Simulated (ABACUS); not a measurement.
Crystal: HfS2.

```xyz
3
Lattice="3.6397 0.0000 0.0000 -1.8198 3.1520 0.0000 0.0000 0.0000 6.0556" Properties=species:S:1:pos:R:3 pbc="T T T"
Hf    0.0000    0.0000    0.0000
S     0.0000    2.1014    1.4294
S     1.8198    1.0507    4.6262
```

The cell is a database's computed one.

```yaml
Program: ABACUS 3.10.1
Task: single point
Functional: PBE
Potentials_or_basis: PseudoDojo NC SR 0.4.1 PBE standard
Cutoff: 789 eV
Density_cutoff: 3157 eV
Basis: plane waves
k_mesh: 8 × 8 × 5
Occupations: fermi-dirac, width 0.05 eV
Spin: no spin polarisation
```

On this cell: pressure 1.7 GPa; largest force 0.195 eV/Å; band gap on the k mesh 1.23 eV, indirect (least direct gap 1.94 eV).

The same run follows on a disturbed copy (atoms moved at random, drawn with an rms of 0.05 Å):

```
Hf S
1.0
     3.63966    0.00000    0.00000
    -1.81983    3.15204    0.00000
     0.00000    0.00000    6.05556
Hf S
1 2
Cartesian
  0.0440 -0.0813 0.0450
  0.0232 2.0445 1.4418
  1.7877 1.0224 4.5768
```

What does the disturbed cell give?

The energy moves by +13.3 meV/atom; pressure 0.2 GPa; largest force 0.952 eV/Å; band gap on the k mesh 1.16 eV, indirect (least direct gap 1.95 eV).

Forces on the atoms (eV/Å):
```
Hf  -0.097  0.098 -0.942
S   -0.084  0.010  0.332
S    0.181 -0.108  0.610
```

Stress tensor (GPa, compression positive):
```
 0.36  0.09 -0.87
 0.09  0.32  0.39
-0.87  0.39  0.06
```

Caveats: spin-orbit coupling is left out, which moves the levels of the heavy elements; an odd mesh through Γ misses points on the zone boundary, where band edges often lie; this functional lacks dispersion, which binds the layers, so the pressure and a relaxed spacing across them are unreliable (some runs).

Of two timed runs behind this (PBE single point; inputs of 3 atoms), the shorter took 14 s of wall time and the longer 61 s, on 4 MPI ranks of AMD EPYC 7B13 (Zen 3). Launch command: `OMP_NUM_THREADS=1 mpirun -np 4 abacus > log`. The hosts were shared, so the times are rough.
